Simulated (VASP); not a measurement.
A run of VASP 6.6.1 is set up as follows.

Contents of INCAR:

```
SYSTEM = MgH2O2
  PREC = Accurate
  ENCUT = 520
  EDIFF = 1E-6
  ISMEAR = 0
  SIGMA = 0.02
  LREAL = .FALSE.
  LASPH = .TRUE.
  NELM = 100
  ALGO = Normal
  ISIF = 2
  LWAVE = .FALSE.
  LCHARG = .FALSE.
  GGA = PE
  NBANDS = 16
```

File KPOINTS:

```
Automatic mesh
0
G
  12 12 6
  0 0 0
```

POSCAR

```
MgH2O2
1.0
    3.3820289261      0.0000000000      0.0000000000
   -1.6910144631      2.9289229664      0.0000000000
    0.0000000000      0.0000000000      4.7231681265
Mg H O
1 2 2
Direct
    0.0000000000      0.0000000000      0.0000000000
    0.6666666667      0.3333333333      0.5832008670
    0.3333333333      0.6666666667      0.4167991330
    0.6666666667      0.3333333333      0.7887402505
    0.3333333333      0.6666666667      0.2112597495
```

Potentials or basis: VASP PAW PBE potentials, release 64 (Mg, H, O).

Command:

```bash
$ cat potpaw_PBE.64/Mg/POTCAR potpaw_PBE.64/H/POTCAR potpaw_PBE.64/O/POTCAR > POTCAR
$ mpirun -np 1 vasp_std > vasp.out
```

**Question.** Estimate the band gap on the k mesh.

**Answer.** 3.76 eV, direct.

**Question.** Estimate the largest force.

**Answer.** 0.128 eV/Å.

Forces in eV/Å, atoms in the order of the input:
```
Mg   0.000  0.000  0.000
H    0.000  0.000 -0.122
H    0.000  0.000  0.122
O    0.000  0.000  0.128
O    0.000  0.000 -0.128
```

A k mesh can miss the band edges.

The PBE single point behind this (5 atoms in its input) took 38 s of wall time on one MPI rank of Intel Xeon Platinum 8488C (Sapphire Rapids). The host was shared with other jobs, which can slow a run.
